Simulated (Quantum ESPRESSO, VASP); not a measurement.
Given: the input of a run of VASP 6.6.1 on TaF3. 

Contents of INCAR:

```
SYSTEM = TaF3
PREC     = Accurate       ! precision mode
ENCUT    = 520            ! plane-wave cutoff, eV
EDIFF    = 1E-7           ! SCF threshold, eV
ISMEAR   = -1             ! smearing method
SIGMA    = 0.05           ! smearing width, eV
LREAL    = .False.        ! projectors in reciprocal space
LASPH    = .True.         ! aspherical terms in the spheres
NELM     = 100            ! most SCF steps
ALGO     = Normal         ! electronic algorithm
ISIF     = 2              ! what is computed and relaxed
LWAVE    = .False.        ! write WAVECAR
LCHARG   = .False.        ! write CHGCAR
GGA      = PS             ! functional
NBANDS   = 24             ! bands
```

The input KPOINTS:

```
regular mesh
0
Gamma
  7 7 7
  0 0 0
```

The input POSCAR:

```
TaF3
1.0
    3.9012000000      0.0000000000      0.0000000000
    0.0000000000      3.9012000000      0.0000000000
    0.0000000000      0.0000000000      3.9012000000
Ta F
1 3
Direct
    0.0000000000      0.0000000000      0.0000000000
    0.0000000000      0.0000000000      0.5000000000
    0.0000000000      0.5000000000      0.0000000000
    0.5000000000      0.0000000000      0.0000000000
```

Potentials or basis: VASP PAW PBE potentials, release 64 (Ta_pv, F).

Command:

```sh
$ cat potpaw_PBE.64/Ta_pv/POTCAR potpaw_PBE.64/F/POTCAR > POTCAR
$ mpirun -np 1 vasp_std > vasp.out
```

Question: Translate it to Quantum ESPRESSO 7.5. Potentials or basis there: GBRV 1.5 PBEsol, cutoff 762 eV.

Answer: As run (cutoffs and basis follow the program's own potentials, and thresholds, step limits or extra output files can differ):

File pw.in:

```
&CONTROL
  calculation = 'scf'
  prefix = 'pwscf'
  outdir = './tmp'
  pseudo_dir = './pseudo'
  tprnfor = .true.
  tstress = .true.
  disk_io = 'low'
/
&SYSTEM
  ibrav = 0
  nat = 4
  ntyp = 2
  ecutwfc = 56
  ecutrho = 448
  nbnd = 25
  occupations = 'smearing'
  smearing = 'fd'
  degauss = 0.00367493
/
&ELECTRONS
  conv_thr = 8d-10
  electron_maxstep = 120
  mixing_beta = 0.5
/
ATOMIC_SPECIES
Ta   180.9479 ta_pbesol_v1.uspp.F.UPF
F     18.9984 f_pbesol_v1.4.uspp.F.UPF
CELL_PARAMETERS angstrom
   3.9012000000    0.0000000000    0.0000000000
   0.0000000000    3.9012000000    0.0000000000
   0.0000000000    0.0000000000    3.9012000000
ATOMIC_POSITIONS crystal
Ta     0.0000000000    0.0000000000    0.0000000000
F      0.0000000000    0.0000000000    0.5000000000
F      0.0000000000    0.5000000000    0.0000000000
F      0.5000000000    0.0000000000    0.0000000000
K_POINTS automatic
7 7 7 0 0 0
```

File pp_density.in:

```
&INPUTPP
  prefix = 'pwscf'
  outdir = './tmp'
  filplot = 'density.dat'
  plot_num = 0
/
&PLOT
  nfile = 1
  filepp(1) = 'density.dat'
  iflag = 3
  output_format = 6
  fileout = 'density.cube'
/
```

Contents of pp_potential.in:

```
&INPUTPP
  prefix = 'pwscf'
  outdir = './tmp'
  filplot = 'potential.dat'
  plot_num = 11
/
&PLOT
  nfile = 1
  filepp(1) = 'potential.dat'
  iflag = 3
  output_format = 6
  fileout = 'potential.cube'
/
```

Potentials or basis: GBRV 1.5 PBEsol.

Command:

```bash
$ OMP_NUM_THREADS=1 mpirun -n 2 pw.x -nk 2 -in pw.in > pw.out
$ OMP_NUM_THREADS=1 mpirun -n 1 pp.x -in pp_density.in > pp_density.out
$ OMP_NUM_THREADS=1 mpirun -n 1 pp.x -in pp_potential.in > pp_potential.out
```

Both were run:

|  | VASP | Quantum ESPRESSO |
| --- | --- | --- |
| Pressure | 21.1 GPa | 20.8 GPa |

The potentials hold 32 and 34 valence electrons a cell.

VASP's potentials were made for PBE.

The cell lies far from this level's equilibrium.

Pressure is positive in compression.

Wall times: PBEsol single point in Quantum ESPRESSO, 19 s on 2 MPI ranks of Arm Neoverse V2. The times give a sense of scale, and aren't a controlled comparison. The hosts were shared with other jobs.
